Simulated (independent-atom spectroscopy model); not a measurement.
k-ratios are calculated against notional pure-element standards by Monte Carlo with 8000 tracks; absorption is included, secondary fluorescence is not, and H to Be give no line.

**Question.** At 10 keV and take-off angle 52.5° a compound of density 7.568 g/cm³ gives the k-ratios La Lα 0.301, Si Kα 0.148, Rh Lα 0.490. It holds only these elements. What is its simplest formula?

**Answer.** The composition follows by iterating the matrix correction: LaSi₂Rh₂, with mass fractions La 34.7 %, Si 14.0 %, Rh 51.3 %. The matrix corrections, mass fraction over k-ratio, are La 1.15, Si 0.95, Rh 1.05; the escaping fractions of the generated X-rays are La 0.96, Si 0.80, Rh 0.92.

Run: 0.54 s of CPU time on 1 thread of Intel(R) Xeon(R) Processor @ 2.60GHz (shared host), peak memory 0.87 GiB. The time includes the standards where they had not yet been cached.
